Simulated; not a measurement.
# CdHg3Te4: competing structures

Level of theory: DFT PBEsol, scalar-relativistic, plane waves, PAW. Settings: cutoff 420 eV, Γ-centred meshes no coarser than 0.19 Å⁻¹ for metals and 0.3 Å⁻¹ for insulators (2π included), Gaussian smearing.

All energies are static (0 K, no zero-point motion). The comparison covers the computed candidates alone. The k mesh leaves about 4 meV/atom of noise in metals. Spin–orbit coupling is left out. No run is spin-polarised.

```
#                                started from       space group  atoms  V (Å³/atom)  ΔE (meV/atom)  gap on mesh (eV)
1                               database cell   P-43m (No. 215)      8         34.4              0              0.00
2  sites of a reported BaMg4Si3 cell, changed  P4/mmm (No. 123)      8         27.3            257              0.00
3             sites of a reported Tl3VS4 cell   I-43m (No. 217)      8         26.6            278              0.00
4  sites of a reported RbZn4As3 cell, changed  P4/mmm (No. 123)      8         30.0            376              0.00
```

The lowest structure: Space group P-43m (No. 215), cubic, a = 6.505 Å. Cd has 4 Te at 2.81 Å; around Hg lie 4 Te at 2.82 Å; around Te lie 1 Cd at 2.81 Å and 3 Hg at 2.82 Å. Its energy against the elements is -0.20 eV/atom. The zero of energy is the lowest elemental structures computed at the same level; no fitted shifts are applied.

```
Cd Hg Te
1.0
     6.50483    0.00000    0.00000
     0.00000    6.50483    0.00000
     0.00000    0.00000    6.50483
Cd Hg Te
1 3 4
Cartesian
  0.0000 0.0000 0.0000
  0.0000 3.2524 3.2524
  3.2524 0.0000 3.2524
  3.2524 3.2524 0.0000
  1.6233 1.6233 1.6233
  4.8815 4.8815 1.6233
  1.6233 4.8815 4.8815
  4.8815 1.6233 4.8815
```

The second: Space group P4/mmm (No. 123), tetragonal, a = 6.007 Å, c = 6.048 Å. Cd is coordinated by 2 Hg at 3.02 Å and 8 Te at 3.35 Å; Hg on Wyckoff site b (1 atom of the primitive cell) is coordinated by 2 Cd at 3.02 Å and 8 Te at 3.37 Å; Hg on Wyckoff site h (2 atoms of the primitive cell) is coordinated by 2 Hg at 2.98–3.07 Å and 4 Te at 3.00 Å; around Te lie 2 Te at 2.98–3.07 Å, 2 Hg at 3.00 Å, 2 Cd at 3.35 Å and 2 Hg at 3.37 Å.

Problem. Which structure would take over first under pressure, if all were incompressible?

Solution. Number 3, I-43m (No. 217), has the least ΔE/ΔV: 278 meV/atom over 34.40 − 26.56 Å³/atom, about 5.7 GPa. This crude estimate ignores compression.

Time and hardware: 11 of the runs behind this needed 3.1 s to 19 min of wall time each (median 42 s), on 1 to 4 threads of various Arm Neoverse and Intel Xeon processors (where recorded). Launch command of the longest: `dft run input.yaml --threads 1 --pin off --max-ram 2560MiB --backend cpu --events-out ev --progress --plain --runs-dir out`. Some hosts were shared, and the program was a development build.
